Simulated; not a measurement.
Rough cost of magnetic runs on LiO (Pm-3m), 1 thread of Arm Neoverse V1, on a shared host.

```
Li O
1.0
     2.53812    0.00000    0.00000
     0.00000    2.53812    0.00000
     0.00000    0.00000    2.53812
Li O
1 1
Direct
  0.50000 0.50000 0.50000
  0.00000 0.00000 0.00000
```

```json
{"run": "LAPW: total moment held at 1.15 μB", "functional, mesh": "PBE, 11×11×11", "k points solved": "56", "bands": "10", "iterations": "6", "wall time (s)": "5.5", "peak memory (GiB)": "0.27"}
{"run": "LAPW: total moment held at 0.4 μB", "functional, mesh": "PBE, 11×11×11", "k points solved": "56", "bands": "9", "iterations": "7", "wall time (s)": "5.5", "peak memory (GiB)": "0.27"}
{"run": "PAW: field of 200 T on the spins", "functional, mesh": "PBE, 11×11×11", "k points solved": "56", "bands": "9", "iterations": "11", "wall time (s)": "2.2", "peak memory (GiB)": "0.24"}
{"run": "PAW: total moment held at 1.15 μB", "functional, mesh": "PBE, 11×11×11", "k points solved": "56", "bands": "10", "iterations": "7", "wall time (s)": "1.6", "peak memory (GiB)": "0.24"}
{"run": "LAPW: total moment held at 0.8 μB", "functional, mesh": "PBE, 11×11×11", "k points solved": "56", "bands": "9", "iterations": "7", "wall time (s)": "6.2", "peak memory (GiB)": "0.27"}
{"run": "LAPW: total moment held at 0.9 μB", "functional, mesh": "PBE, 11×11×11", "k points solved": "56", "bands": "9", "iterations": "7", "wall time (s)": "6.5", "peak memory (GiB)": "0.27"}
{"run": "LAPW: total moment held at 0.2 μB", "functional, mesh": "PBE, 11×11×11", "k points solved": "56", "bands": "9", "iterations": "7", "wall time (s)": "5.6", "peak memory (GiB)": "0.27"}
{"run": "PAW: total moment held at 0.8 μB", "functional, mesh": "PBE, 11×11×11", "k points solved": "56", "bands": "9", "iterations": "7", "wall time (s)": "1.5", "peak memory (GiB)": "0.24"}
{"run": "LAPW: no spin polarisation", "functional, mesh": "PBE, 11×11×11", "k points solved": "56", "bands": "9", "iterations": "6", "wall time (s)": "3.3", "peak memory (GiB)": "0.23"}
```

Question: Roughly how much dearer is an iteration by LAPW than by PAW among the runs with the first row's mesh and spin treatment (collinear)?

Answer: About 4 times (medians of wall time over iterations; times from a shared host are rough).
